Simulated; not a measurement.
## BAs, space group P6_3mc: a phonon calculation by linear response, step by step

With the program's Python interface.

Notebook, run cell by cell (the value of a cell's last expression is shown):

```python
from pathlib import Path

import dft as az
import numpy as np
```

```python
SMEARING_WIDTH = 0.05
XC = "lda"
MESH = (6, 6, 4)
```

```python
vectors = np.array([
    [3.390934, 0.0, 0.0],
    [-1.695467, 2.936635, 0.0],
    [0.0, 0.0, 5.609546],
])
bas = (
    az.Lattice.of(vectors)
    .atom("B", (1 / 3, 2 / 3, 0.374676))
    .atom("B", (2 / 3, 1 / 3, 0.874676))
    .atom("As", (1 / 3, 2 / 3, 0.000323))
    .atom("As", (2 / 3, 1 / 3, 0.500323))
)
```

```python
calculation = (
    bas.calculation()
    .occupations(az.OccupationsMethod.FERMI_DIRAC, width=SMEARING_WIDTH)
    .functional(XC)
    .kpoints(*MESH)
    .phonons("dfpt", points=[(0, 0, 0), (0.5, 0.5, 0.5), (0.5, 0, 0)])
)
done = calculation.run(threads=1, backend="cpu", runs_dir="runs")
ph = done.phonons
```

    DeckWarning: basis.ecutwfc = 420 eV, auto-derived from the records' recommended cutoffs: set by B (normal level)

```python
for q in ph.qpoints:
    print("q =", np.round(q.q_frac, 3), "1/cm:", " ".join(f"{w:.1f}" for w in q.omega_inv_cm))
```

    q = [0. 0. 0.] 1/cm: -0.0 -0.0 0.0 133.4 133.4 296.4 632.6 632.6 655.4 663.7 663.7 670.1
    q = [0.5 0.5 0.5] 1/cm: 168.2 168.2 179.8 179.8 294.1 294.1 607.3 607.3 609.1 609.1 681.0 681.0
    q = [0.5 0.  0. ] 1/cm: 138.2 184.1 186.7 240.3 272.1 272.5 590.4 591.5 619.9 634.0 650.5 689.0

Notes:
- The cell isn't relaxed first, so the values belong to this volume.
- No non-analytic term is added, so at the zone centre the longitudinal optical modes of a polar crystal aren't split off.
- This cell is a computed structure, which may not be the phase found in nature.
- Warnings are shown shortened and without file and line.
- The structure is taken as given; imaginary modes can come from an unrelaxed or unstable start.
- It ran for 100 s on 1 thread of Arm Neoverse V1, with other jobs on the host, peak memory 0.62 GiB.
